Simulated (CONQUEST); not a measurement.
# Al2CdS4 (P1) in CONQUEST: convergence with k mesh

Aim: find how far k mesh must go before the results for Al2CdS4 settle, at PBE. This setting moves, with any that are tied to it; all else stays.

Everything below comes from runs of CONQUEST 1.3. Logs are shortened: lines on timing, memory, paths and dates and some standing lists are left out, and cuts for length are marked.

**1. The cell of the first run**

The typed cell holds 14 atoms: a = 5.564 Å, b = 5.564 Å, c = 10.320 Å, α = 90.00°, β = 90.00°, γ = 90.00°.

The cell isn't the ideal one: atoms moved at random.

**2. With k mesh 1 × 1 × 1**

File Conquest_input:

```
IO.Title Al2CdS4
IO.Coordinates coords.dat
IO.FractionalAtomicCoords T
IO.Iprint 2
IO.Iprint_init 1
General.NumberOfSpecies 3
General.PseudopotentialType hamann
AtomMove.TypeOfRun static
AtomMove.FullStress T
Grid.GridCutoff 120
DM.SolutionMethod diagon
Diag.MPMesh T
Diag.GammaCentred T
Diag.MPMeshX 1
Diag.MPMeshY 1
Diag.MPMeshZ 1
Diag.kT 0.00183747
minE.SCTolerance 1e-6
SC.MaxIters 100
IO.AtomChargeOutput T
%block ChemicalSpeciesLabel
1 112.410 Cd
2 32.070 S
3 26.980 Al
%endblock
```

File coords.dat:

```
   10.5144361574     0.0000000000     0.0000000000
    0.0000000000    10.5144361574     0.0000000000
    0.0000000000     0.0000000000    19.5019736061
14
  0.4931315000   0.5067215000   0.0029435000 1 T T T
  0.9931315000   0.0067215000   0.5029435000 1 T T T
  0.2595820000   0.7523660000   0.3719780000 2 T T T
  0.7595820000   0.2523660000   0.8719780000 2 T T T
  0.2517400000   0.2620600000   0.6256150000 2 T T T
  0.7517400000   0.7620600000   0.1256150000 2 T T T
  0.2318145000   0.7462605000   0.8657305000 2 T T T
  0.7318145000   0.2462605000   0.3657305000 2 T T T
  0.2495630000   0.2333400000   0.1298020000 2 T T T
  0.7495630000   0.7333400000   0.6298020000 2 T T T
  0.0024950000   0.0081340000   0.0010450000 3 T T T
  0.5024950000   0.5081340000   0.5010450000 3 T T T
  0.4981950000   0.0069410000   0.7524130000 3 T T T
  0.9981950000   0.5069410000   0.2524130000 3 T T T
```

Potentials or basis: PseudoDojo NC PBE, DZP, grid cutoff 120 Ha.

Run with:

```bash
> OMP_NUM_THREADS=1 Conquest
```

Run time: 2.1 min. Hardware: 1 thread of Intel Xeon Platinum 8488C (Sapphire Rapids), shared host; peak memory 2 GiB.

What came out:

```yaml
Free_energy: -12204.6225 eV
Pressure: 1.7 GPa
Largest_force: 2.342 eV/Å
Band_gap_on_the_k_mesh: 2.67 eV
Mulliken_charges: Cd +0.55; S -0.49, -0.50; Al +0.72, +0.69 e
```

**3. With k mesh 2 × 2 × 1**

Conquest_input: that of step 2 with these lines changed.

```diff
@@ -13,4 +13,4 @@
 Diag.GammaCentred T
-Diag.MPMeshX 1
-Diag.MPMeshY 1
+Diag.MPMeshX 2
+Diag.MPMeshY 2
 Diag.MPMeshZ 1
```

coords.dat is that of step 2.

Potentials or basis: PseudoDojo NC PBE, DZP, grid cutoff 120 Ha.

Run with:

```bash
> OMP_NUM_THREADS=1 Conquest
```

Wall time 2 min (1 thread of Intel Xeon Platinum 8488C (Sapphire Rapids), shared host); peak memory 2 GiB.

What came out:

- Free energy: -12206.3045 eV
- Pressure: 0.7 GPa
- Largest force: 2.229 eV/Å
- Band gap on the k mesh: 2.66 eV
- Mulliken charges: Cd +0.52; S -0.46, -0.47; Al +0.67, +0.66 e

**4. With k mesh 2 × 2 × 2**

Conquest_input: that of step 3 with these lines changed.

```diff
@@ -15,3 +15,3 @@
 Diag.MPMeshY 2
-Diag.MPMeshZ 1
+Diag.MPMeshZ 2
 Diag.kT 0.00183747
```

coords.dat is that of step 3.

Run with:

```bash
> OMP_NUM_THREADS=1 Conquest
```

Wall time 2.1 min (1 thread of Intel Xeon Platinum 8488C (Sapphire Rapids), shared host); peak memory 2 GiB.

Results:

```
Free energy            : -12206.5028 eV
Pressure               : 0.6 GPa
Largest force          : 2.201 eV/Å
Band gap on the k mesh : 2.67 eV
Mulliken charges       : Cd +0.52; S -0.46, -0.47; Al +0.67, +0.65 e
```

**5. With k mesh 3 × 3 × 2**

Conquest_input: that of step 4 with these lines changed.

```diff
@@ -13,4 +13,4 @@
 Diag.GammaCentred T
-Diag.MPMeshX 2
-Diag.MPMeshY 2
+Diag.MPMeshX 3
+Diag.MPMeshY 3
 Diag.MPMeshZ 2
```

coords.dat is that of step 4.

Run with:

```bash
> OMP_NUM_THREADS=1 Conquest
```

It took 2 min on 1 thread of Intel Xeon Platinum 8488C (Sapphire Rapids), shared host; peak memory 2 GiB.

Results (log left out):

```yaml
Free_energy: -12206.5759 eV
Pressure: 0.5 GPa
Largest_force: 2.198 eV/Å
Band_gap_on_the_k_mesh: 2.67 eV
Mulliken_charges: Cd +0.52; S -0.46, -0.45; Al +0.67, +0.65 e
```

**6. With k mesh 4 × 4 × 2**

Conquest_input: that of step 5 with these lines changed.

```diff
@@ -13,4 +13,4 @@
 Diag.GammaCentred T
-Diag.MPMeshX 3
-Diag.MPMeshY 3
+Diag.MPMeshX 4
+Diag.MPMeshY 4
 Diag.MPMeshZ 2
```

coords.dat is that of step 5.

Potentials or basis: PseudoDojo NC PBE, DZP, grid cutoff 120 Ha.

Run with:

```bash
> OMP_NUM_THREADS=1 Conquest
```

Run time: 2.3 min. Hardware: 1 thread of Intel Xeon Platinum 8488C (Sapphire Rapids), shared host; peak memory 2 GiB.

It converged, with:

- Free energy: -12206.5798 eV
- Pressure: 0.5 GPa
- Largest force: 2.197 eV/Å
- Band gap on the k mesh: 2.67 eV
- Mulliken charges: Cd +0.52; S -0.46, -0.45; Al +0.67, +0.65 e

**7. With k mesh 4 × 4 × 3**

Conquest_input: that of step 6 with these lines changed.

```diff
@@ -15,3 +15,3 @@
 Diag.MPMeshY 4
-Diag.MPMeshZ 2
+Diag.MPMeshZ 3
 Diag.kT 0.00183747
```

coords.dat is that of step 6.

Run with:

```bash
> OMP_NUM_THREADS=1 Conquest
```

It took 2.7 min on 1 thread of Intel Xeon Platinum 8488C (Sapphire Rapids), shared host; peak memory 2 GiB.

Results (log left out):

- Free energy: -12206.5807 eV
- Pressure: 0.5 GPa
- Largest force: 2.196 eV/Å
- Band gap on the k mesh: 2.67 eV
- Mulliken charges: Cd +0.52; S -0.46, -0.45; Al +0.67, +0.65 e

**8. With k mesh 5 × 5 × 3**

Conquest_input: that of step 7 with these lines changed.

```diff
@@ -13,4 +13,4 @@
 Diag.GammaCentred T
-Diag.MPMeshX 4
-Diag.MPMeshY 4
+Diag.MPMeshX 5
+Diag.MPMeshY 5
 Diag.MPMeshZ 3
```

coords.dat is that of step 7.

Run with:

```bash
> OMP_NUM_THREADS=1 Conquest
```

Run time: 2.8 min. Hardware: 1 thread of Intel Xeon Platinum 8488C (Sapphire Rapids), shared host; peak memory 2 GiB.

Results (log left out):

| Item | Value |
| --- | --- |
| Free energy | -12206.5811 eV |
| Pressure | 0.5 GPa |
| Largest force | 2.196 eV/Å |
| Band gap on the k mesh | 2.67 eV |
| Mulliken charges | Cd +0.52; S -0.46, -0.45; Al +0.67, +0.65 e |

**9. With k mesh 6 × 6 × 4**

Conquest_input: that of step 8 with these lines changed.

```diff
@@ -13,5 +13,5 @@
 Diag.GammaCentred T
-Diag.MPMeshX 5
-Diag.MPMeshY 5
-Diag.MPMeshZ 3
+Diag.MPMeshX 6
+Diag.MPMeshY 6
+Diag.MPMeshZ 4
 Diag.kT 0.00183747
```

coords.dat is that of step 8.

Potentials or basis: PseudoDojo NC PBE, DZP, grid cutoff 120 Ha.

Run with:

```bash
> OMP_NUM_THREADS=1 Conquest
```

Wall time 4.9 min (1 thread of Intel Xeon Platinum 8488C (Sapphire Rapids), shared host); peak memory 2 GiB.

It converged, with:

```yaml
Free_energy: -12206.5812 eV
Pressure: 0.5 GPa
Largest_force: 2.196 eV/Å
Band_gap_on_the_k_mesh: 2.67 eV
Mulliken_charges: Cd +0.52; S -0.46, -0.45; Al +0.67, +0.65 e
```

**10. With k mesh 7 × 7 × 4**

Conquest_input: that of step 9 with these lines changed.

```diff
@@ -13,4 +13,4 @@
 Diag.GammaCentred T
-Diag.MPMeshX 6
-Diag.MPMeshY 6
+Diag.MPMeshX 7
+Diag.MPMeshY 7
 Diag.MPMeshZ 4
```

coords.dat is that of step 9.

Potentials or basis: PseudoDojo NC PBE, DZP, grid cutoff 120 Ha.

Run with:

```bash
> OMP_NUM_THREADS=1 Conquest
```

Standard output:

```text
Simulation cell dimensions:    10.5144 a0 x    10.5144 a0 x    19.5020 a0

      Atomic coordinates (a0)
         Atom         X         Y         Z  Species
            1    5.1850    5.3279    0.0574        1
            2   10.4422    0.0707    9.8084        1
            3    2.7294    7.9107    7.2543        2
            4    7.9866    2.6535   17.0053        2
            5    2.6469    2.7554   12.2007        2
            6    7.9041    8.0126    2.4497        2
            7    2.4374    7.8465   16.8835        2
            8    7.6946    2.5893    7.1325        2
            9    2.6240    2.4534    2.5314        2
           10    7.8812    7.7107   12.2824        2
           11    0.0262    0.0855    0.0204        3
           12    5.2835    5.3427    9.7714        3
           13    5.2382    0.0730   14.6735        3
           14   10.4955    5.3302    4.9226        3

         Monkhorst-Pack mesh:   7 x   7 x   4 gamma-centred
        This calculation includes non-local pseudopotentials,
         with a maximum core radius of      8.23709393

    Job title: Al2CdS4
    Job to be run: static calculation

[... 5 lines left out ...]
      Using Fermi-Dirac smearing

    Integration grid size:     60 x   60 x  100

    Integration grid spacing:  0.175 a0 x 0.175 a0 x 0.195 a0

    Number of species:  3
    --------------------------------------------------------
    |   #  mass (au)  Charge (e)  SF Rad (a0)  NSF  Label  |
    --------------------------------------------------------
    |   1    112.410      20.000        7.021   19  Cd     |
    |   2     32.070       6.000        6.436   13  S      |
    |   3     26.980       3.000        8.581   13  Al     |
    --------------------------------------------------------
          SCF tolerance:                 0.00000100
          SCF iterations:               100

    The functional used will be GGA PBE96

           radial cut-off to be used is taken to be max PAO cut-off radius for this species:    6.684721

           greatest ang. mom. for making density from PAOs:  2

           radial cut-off to be used is taken to be max PAO cut-off radius for this species:    6.083497

           greatest ang. mom. for making density from PAOs:  2

           radial cut-off to be used is taken to be max PAO cut-off radius for this species:    8.237094

           greatest ang. mom. for making density from PAOs:  2
    Minimum blocs/proc is     5625. Maximum blocs/proc is     5625
    set_atom_dens: In set_atomic_density, electrons :     100.000000000000
 matrix_size & matrix_size_padH =          194         194

    Screened ion int: energy:    -361.499921993951 Ha

    new_SC_potl: Starting.  Tolerance:  0.10000E-05

    PulayMixSC: Starting Pulay mixing, A_up =  0.500 A_dn =  0.500
    PulayMixSC: Spin non-polarised calculation.
          Harris-Foulkes Energy            :      -448.687309580565397 Ha
          (TS=0 as O(N) or entropic contribution is negligible)
          DFT Total Energy                 :      -448.448260061233555 Ha
          Total number of electrons        :       100.000000000002132
    PulayMixSC: Pulay iteration     1 residual:              0.18368E-02
          Harris-Foulkes Energy            :      -448.590162870154870 Ha
          (TS=0 as O(N) or entropic contribution is negligible)
          DFT Total Energy                 :      -448.574312714665325 Ha
          Total number of electrons        :       100.000068059067274
    PulayMixSC: Pulay iteration     2 residual:              0.81041E-03
          Harris-Foulkes Energy            :      -448.583831639521691 Ha
          (TS=0 as O(N) or entropic contribution is negligible)
          DFT Total Energy                 :      -448.583386546163979 Ha
          Total number of electrons        :       100.000099185246611
    PulayMixSC: Pulay iteration     3 residual:              0.35553E-03
          Harris-Foulkes Energy            :      -448.583626470746651 Ha
          (TS=0 as O(N) or entropic contribution is negligible)
          DFT Total Energy                 :      -448.583503265295008 Ha
          Total number of electrons        :       100.000134169569492
    PulayMixSC: Pulay iteration     4 residual:              0.63217E-04
          Harris-Foulkes Energy            :      -448.583588505147191 Ha
          (TS=0 as O(N) or entropic contribution is negligible)
          DFT Total Energy                 :      -448.583580192144211 Ha
          Total number of electrons        :       100.000139773865797
    PulayMixSC: Pulay iteration     5 residual:              0.14740E-04
          Harris-Foulkes Energy            :      -448.583585154805860 Ha
          (TS=0 as O(N) or entropic contribution is negligible)
          DFT Total Energy                 :      -448.583584136986133 Ha
          Total number of electrons        :       100.000139955756765
    PulayMixSC: Pulay iteration     6 residual:              0.45348E-05
          Harris-Foulkes Energy            :      -448.583584743938900 Ha
          (TS=0 as O(N) or entropic contribution is negligible)
          DFT Total Energy                 :      -448.583584695843854 Ha
          Total number of electrons        :       100.000139989100290
    PulayMixSC: Pulay iteration     7 residual:              0.10563E-05
          Harris-Foulkes Energy            :      -448.583584724784600 Ha
          (TS=0 as O(N) or entropic contribution is negligible)
          DFT Total Energy                 :      -448.583584723573438 Ha
          Total number of electrons        :       100.000139941690577
    PulayMixSC: Pulay iteration     8 residual:              0.29783E-06
    PulayMixSC: Reached SCF tolerance of  0.29783E-06 after      8 iterations
      | Number of electrons      =       100.000140
      |* band energy as 2Tr[K.H] =       -81.461508760290585 Ha
      |  screened ion-ion energy =      -361.499921993950522 Ha
      |  Ha correction           =         1.773025367862523 Ha
      |  XC correction           =        -7.395182602087896 Ha
      |* Harris-Foulkes energy   =      -448.583584724784600 Ha
      |* DFT total energy        =      -448.583584723573438 Ha
      |  estimated accuracy      =        -0.000000001211163 Ha

    force: Forces on atoms (Ha/a0)
    force:  Atom   X              Y              Z
    force:     1  -0.0021949906  -0.0037063238  -0.0056402395
    force:     2  -0.0021949906  -0.0037063238  -0.0056402395
    force:     3   0.0101014197  -0.0243504178  -0.0176622788
    force:     4   0.0101014197  -0.0243504178  -0.0176622788
    force:     5   0.0313501394   0.0154290041   0.0245662438
    force:     6   0.0313501394   0.0154290041   0.0245662438
    force:     7  -0.0113221143   0.0331012928  -0.0145003356
    force:     8  -0.0113221143   0.0331012928  -0.0145003356
    force:     9  -0.0249565899  -0.0054709657   0.0229167841
    force:    10  -0.0249565899  -0.0054709657   0.0229167841
    force:    11  -0.0023449446  -0.0081172416  -0.0072851228
    force:    12  -0.0023449446  -0.0081172416  -0.0072851228
    force:    13  -0.0005573258  -0.0069964002  -0.0027569330
    force:    14  -0.0005573258  -0.0069964002  -0.0027569330

    force: Maximum force :        0.03310129(Ha/a0) on atom         7 in y direction
    force: Force Residual:        0.02847330 Ha/a0
    force: Total stress:         -0.28774754    -0.82755238    -0.61982954 GPa
                            -0.82755238     0.18897390     0.07211976
                            -0.61982954     0.07211976    -1.45808759
    force: Average pressure:      0.51895374 GPa

    force: Finished force
    get_E_and_F: Change in energy during last step of electronic optimisation:  0.19154E-07

    BIBLIOGRAPHY: Please consider citing the following references in the conquest.bib file

    CONQUEST:         Bowler2002pt, Miyazaki2004, Nakata2020
    Basis:            Bowler2019
    DM:               Bowler:2006xr
    Pseudopotentials: Hamann2013, Bowler2019
    XC functional:    Perdew1996
```

It took 5.4 min on 1 thread of Intel Xeon Platinum 8488C (Sapphire Rapids), shared host; peak memory 2 GiB.

Results:

```yaml
Free_energy: -12206.5812 eV
Pressure: 0.5 GPa
Largest_force: 2.196 eV/Å
Band_gap_on_the_k_mesh: 2.67 eV
Mulliken_charges: Cd +0.52; S -0.46, -0.45; Al +0.67, +0.65 e
```

**11. Result**

| k mesh | energy less the tightest run, at zero smearing (meV/atom) | pressure (GPa) | largest force (eV/Å) | gap on the mesh (eV) | SCF cycles | CPU time (s) | peak memory (GiB) |
| --- | --- | --- | --- | --- | --- | --- | --- |
| 1 × 1 × 1 | 139.90 | 1.71 | 2.342 | 2.675 | 8 | 120 | 2 |
| 2 × 2 × 1 | 19.76 | 0.74 | 2.229 | 2.664 | 8 | 120 | 2 |
| 2 × 2 × 2 | 5.60 | 0.58 | 2.201 | 2.673 | 8 | 120 | 2 |
| 3 × 3 × 2 | 0.38 | 0.52 | 2.198 | 2.675 | 8 | 120 | 2 |
| 4 × 4 × 2 | 0.10 | 0.52 | 2.197 | 2.675 | 8 | 140 | 2 |
| 4 × 4 × 3 | 0.03 | 0.52 | 2.196 | 2.675 | 8 | 160 | 2 |
| 5 × 5 × 3 | 0.01 | 0.52 | 2.196 | 2.675 | 8 | 170 | 2 |
| 6 × 6 × 4 | 0.00 | 0.52 | 2.196 | 2.675 | 8 | 300 | 2 |
| 7 × 7 × 4 | 0.00 | 0.52 | 2.196 | 2.675 | 8 | 320 | 2 |

Against the tightest run, the energy stays within 1 meV/atom from 3 × 3 × 2 on; the pressure stays within 0.1 GPa from 2 × 2 × 2 on; the largest force stays within 0.005 eV/Å from 2 × 2 × 2 on; the gap on the mesh stays within 0.01 eV from 2 × 2 × 2 on. Meshes of other sizes hit other points, so gaps and Fermi surfaces needn't settle smoothly. The tightest run that finished is the yardstick and may itself not be fully converged.

Caveats: an odd mesh through Γ misses points on the zone boundary, where band edges often lie; the basis of atomic orbitals isn't converged, which shifts pressures, moduli and gaps.
